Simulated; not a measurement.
Ga2O3: Si on a Ga site

The calculation used DFT LDA, scalar-relativistic, plane waves, PAW. (420 eV cutoff, 2×2×2 k-mesh, shifted by half a step, Gaussian smearing of 0.01 eV, collinear spin)

Host crystal, relaxed:

```
Ga O
1.0
     6.06754   -1.50789    0.00080
     6.06754    1.50789    0.00080
    -1.36701    0.00000    5.58620
Ga O
4 6
Direct
  0.34111 0.34111 0.68569
  0.65889 0.65889 0.31431
  0.90930 0.90930 0.20494
  0.09070 0.09070 0.79506
  0.50357 0.50357 0.74420
  0.49643 0.49643 0.25580
  0.82692 0.82692 0.43780
  0.17308 0.17308 0.56220
  0.16569 0.16569 0.10935
  0.83431 0.83431 0.89065
```

Supercell of 40 atoms, rows in host cell vectors: 1 0 1; -1 2 0; -2 2 1. Atoms relax at the host's cell from a start displaced at random by 0.06 Å near the defect, so other minima may exist. The cell is small, so energies carry finite-size errors of tenths of an eV. The host's Kohn–Sham gap is 2.49 eV.

Starting moments were lost in some runs.

Defect: Si on a Ga site at (0.341, 0.341, 0.686) of the host cell.

**Question.** Does the neutral defect carry a moment, and how do its surroundings relax?

**Answer.** It adds no moment. The nearest neighbours before are 1 O at 1.92 Å, 2 O at 1.93 Å, 1 O at 1.99 Å, 2 O at 2.05 Å; after relaxation the atoms near the site are 2 O at 1.77 Å, 1 O at 1.78 Å, 1 O at 1.84 Å, 2 O at 1.87 Å; the largest move is 0.19 Å.

Cost: 2 runs of about 38 core-minutes in all, on AMD EPYC (Zen 3) (shared hosts).